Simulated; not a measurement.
## How much do the gradients of Sr3As2O8 depend on the method?

Cell: a Materials Project structure (computed, not necessarily an observed phase).

```cif
data_structure
_symmetry_space_group_name_H-M 'P 1'
_symmetry_Int_Tables_number 1
_cell_length_a 7.4381
_cell_length_b 7.4381
_cell_length_c 7.4381
_cell_angle_alpha 44.200
_cell_angle_beta 44.200
_cell_angle_gamma 44.200
_cell_volume 181.74
loop_
_atom_site_label
_atom_site_type_symbol
_atom_site_fract_x
_atom_site_fract_y
_atom_site_fract_z
_atom_site_occupancy
Sr1 Sr 0.00000 0.00000 0.00000 1
Sr2 Sr 0.20300 0.20300 0.20300 1
Sr3 Sr 0.79700 0.79700 0.79700 1
As4 As 0.59365 0.59365 0.59365 1
As5 As 0.40635 0.40635 0.40635 1
O6 O 0.26918 0.76526 0.26918 1
O7 O 0.23474 0.73082 0.73082 1
O8 O 0.67752 0.67752 0.67752 1
O9 O 0.32248 0.32248 0.32248 1
O10 O 0.73082 0.73082 0.23474 1
O11 O 0.26918 0.26918 0.76526 1
O12 O 0.76526 0.26918 0.26918 1
O13 O 0.73082 0.23474 0.73082 1
```

Sites (sets of like atoms) are named by element and the number of their first atom in this list.

First run. Method: Kohn–Sham DFT, PBE, plane waves and PAW, scalar-relativistic, 420 eV cutoff, Γ-centred 5×5×5 k-points, Fermi–Dirac smearing 0.02 eV.

| site | atom | V_zz (10²¹ V/m²) | η |
| --- | --- | --- | --- |
| Sr1 | 1 | -10.90 | 0.00 |
| Sr2 | 2 | -7.35 | 0.00 |
| As | 4 | -1.43 | 0.00 |
| O6 | 6 | 11.63 | 0.19 |
| O8 | 8 | 12.16 | 0.00 |

Second run. The same atoms and settings, except that the functional is r2SCAN and the cutoff is 500 eV.

Task: What does the second run give?

Result: 

| site | atom | V_zz | η | change of V_zz |
| --- | --- | --- | --- | --- |
| Sr1 | 1 | -11.48 | 0.00 | -0.58 |
| Sr2 | 2 | -7.84 | 0.00 | -0.49 |
| As | 4 | -1.48 | 0.00 | -0.05 |
| O6 | 6 | 11.93 | 0.19 | +0.30 |
| O8 | 8 | 12.27 | 0.00 | +0.11 |

The largest change of V_zz is on Sr1, from -10.90 to -11.48. In per cent, |V_zz| changes by +5 to +7 on Sr, +3 on As, +1 to +3 on O (all sites that start above 0.5).

Without spin–orbit coupling (the program notes it for Sr) the gradients can shift by some per cent, and by up to a factor of two, as the program warns.
For the first run: The largest force is 0.4 eV/Å, so the atoms aren't at the calculated equilibrium and relaxing them would move these values.
For the second run: The largest force is 0.3 eV/Å, so the atoms aren't at the calculated equilibrium and relaxing them would move these values.

Time and hardware: of two timed runs behind this (inputs of 13 atoms), the shorter took 8.2 s of wall time and the longer 17 s, on one thread of AMD EPYC 9R45 (Zen 5). Launch command: `dft run input.yaml --threads 1 --pin off --max-ram 2560MiB --backend cpu --events-out ev --progress --plain --runs-dir out`. The hosts were shared, so the times are rough. The program was a development build.
